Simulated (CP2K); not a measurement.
Runs of CP2K 2026.2 on HgS. It takes space group F-43m (No. 216, cubic). Conventional cell: a = 5.852 Å, b = 5.852 Å, c = 5.852 Å, α = 90.00°, β = 90.00°, γ = 90.00°. Hg (site symmetry -43m) is surrounded by 4 S at 2.53 Å. Around S (site symmetry -43m) lie 4 Hg at 2.53 Å. Measurements of this composition are mostly on another form, of space group No. 152.

```tsv
level	potentials or basis	smearing	NGRIDS	points a segment of the path (NPOINTS)	bands added on the path	CUTOFF of the grids	gap on the mesh (eV)	pressure (GPa)
PBEsol	POTENTIAL_UZH Hg GTH-PBE-q12, S GTH-PBE-q6; TZVP-MOLOPT-PBE-GTH basis	fermi-dirac 0.05 eV	5	8	2	450 Ry	none	(a)
r2SCAN	POTENTIAL_UZH Hg GTH-SCAN-q12, S GTH-SCAN-q6; TZVP-MOLOPT-SCAN-GTH basis	fermi-dirac 0.05 eV	4	10	4	675 Ry	none	2.1
PBE	POTENTIAL_UZH Hg GTH-PBE-q12, S GTH-PBE-q6; TZVP-MOLOPT-PBE-GTH basis	fermi-dirac 0.1 eV	4	8	6	450 Ry	none	5.1
LDA	GTH_POTENTIALS Hg GTH-PADE-q12, S GTH-PADE-q6; TZVP-MOLOPT-PBE-GTH basis	fermi-dirac 0.01 eV	4	8	2	450 Ry	none	-0.8
PBE	POTENTIAL_UZH Hg GTH-PBE-q12, S GTH-PBE-q6; TZVP-MOLOPT-PBE-GTH basis	fermi-dirac 0.05 eV	5	10	4	450 Ry	none	5.1
```

Alike in all rows: task band structure; no spin polarisation; cell as given; k mesh 8 × 8 × 8.

Problem. Fill in the values left out.

Solution. (a) 2.0.

Caveats: spin-orbit coupling is left out, which moves the levels of the heavy elements; the basis of atomic orbitals isn't converged, which shifts pressures, moduli and gaps; the potentials were made for another functional, which shifts forces and pressure (some runs).

A k mesh can miss the band edges, and the runs leave out spin-orbit coupling on Hg.

A gap of «none» marks a metal or a gap under the smearing width.

Wall-clock times with 2 atoms in the input: LDA band structure, 18 s; PBE band structure (2 runs), 18 s each; PBEsol band structure, 18 s; r2SCAN band structure, 36 s. They ran on 2 threads of Arm Neoverse V2. Launch command: `OMP_NUM_THREADS=2 cp2k.psmp -i hgs_bands.inp -o hgs_bands.out`. The times give a sense of scale, and aren't a controlled comparison. The hosts were shared with other jobs, which can slow a run.
